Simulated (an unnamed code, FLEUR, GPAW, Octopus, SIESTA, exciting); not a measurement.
# NbTe2: 6 runs at one level of theory

```
Te Nb
1.0
     3.72046    0.00000    0.00000
    -1.86023    3.22202    0.00000
     0.00000    0.00000    7.14827
Te Nb
2 1
Direct
  0.33333 0.66667 0.25437
  0.66667 0.33333 0.74563
  0.00000 0.00000 0.00000
```

Measurements of this composition are mostly on another form, of space group No. 12.

Alike in all runs: task single point; functional PBEsol; k mesh 8 × 8 × 4; occupations fermi-dirac, width 0.05 eV; no spin polarisation; no spin-orbit coupling. Pressure is positive in compression and, in plane waves, holds the error of the finite cutoff.

```
                                                                                      program and potentials  plane-wave cutoff (eV)                                                  notes  pressure (GPa)  largest force (eV/Å)
                             exciting, all-electron LAPW+lo, shipped species files, valence relativity iora*                       -                                                      -               -                 0.096
SIESTA, files PseudoDojo sr-pbesol-0.4.1-standard, DZP (energy shift 0.003 Ry; two zetas on semicore shells)                       -  atomic basis; 15 valence electrons an atom on average           -2.30                 0.095
                                                         Octopus, pseudodojo_pbesol (PseudoDojo 0.4, PBEsol)                       -                15 valence electrons an atom on average               -                 0.102
                                                                                  FLEUR, all-electron, FLAPW                       -                                                      -               -                 0.131
                                                             unnamed, all-electron LAPW, scalar-relativistic                       -                                                      -           -3.50                 0.131
                                                           GPAW, PAW data sets generated for this functional                     600              8.33 valence electrons an atom on average           -4.00                 0.193
```

Force on atom 1 (Te), eV/Å:

| program and potentials | x | y | z |
| --- | --- | --- | --- |
| exciting, all-electron LAPW+lo, shipped species files, valence relativity iora* | 0.000 | 0.000 | -0.096 |
| SIESTA, files PseudoDojo sr-pbesol-0.4.1-standard, DZP (energy shift 0.003 Ry; two zetas on semicore shells) | 0.000 | 0.000 | 0.095 |
| Octopus, pseudodojo_pbesol (PseudoDojo 0.4, PBEsol) | 0.000 | 0.000 | -0.102 |
| FLEUR, all-electron, FLAPW | 0.000 | 0.000 | -0.131 |
| unnamed code, all-electron LAPW, scalar-relativistic | 0.000 | 0.000 | -0.131 |
| GPAW, PAW data sets generated for this functional | 0.000 | 0.000 | -0.193 |

The pressure spans -4.00 (GPAW, PAW data sets generated for this functional) to -2.30 GPa (SIESTA, files PseudoDojo sr-pbesol-0.4.1-standard, DZP (energy shift 0.003 Ry; two zetas on semicore shells)), with all-electron results at -3.50. Rows in atomic bases carry the error of their basis and grid, which can be large.

The functional is the same throughout but for its coding, so the spread measures potentials, basis and numerics; runs on potential files found faulty are left out.

The three printed pressures are all negative, so the cell is stretched for this functional and would tend to contract. They do not show how much of that contraction would fall within the layers and how much across the van der Waals gap. Five of the six runs also pull Te towards the Nb plane, which would thin the Te-Nb-Te sandwich. SIESTA breaks the pattern: its largest force is similar in size to that of Octopus but points the other way, perhaps because its limited orbital basis shifts the balance of Nb-Te bonding. FLEUR and the unnamed code agree on -0.131 eV/Å, while GPAW gives a stronger pull in the same direction.

The vanishing in-plane forces are imposed by the trigonal symmetry and say nothing about stability. Formally Nb(IV) is d¹, and its partly filled t2g-derived bands favour metal-metal bonding, which in the monoclinic form draws Nb atoms together into chains. With a single Nb per cell, such clustering cannot appear here, so small residual forces would not establish the undistorted layer as a minimum.

Wall-clock times with 3 atoms in the input: PBEsol single point in the unnamed code, 13 s on 2 threads. Each time covers all that its run computed. The hosts were shared, and the unnamed code was a development build.
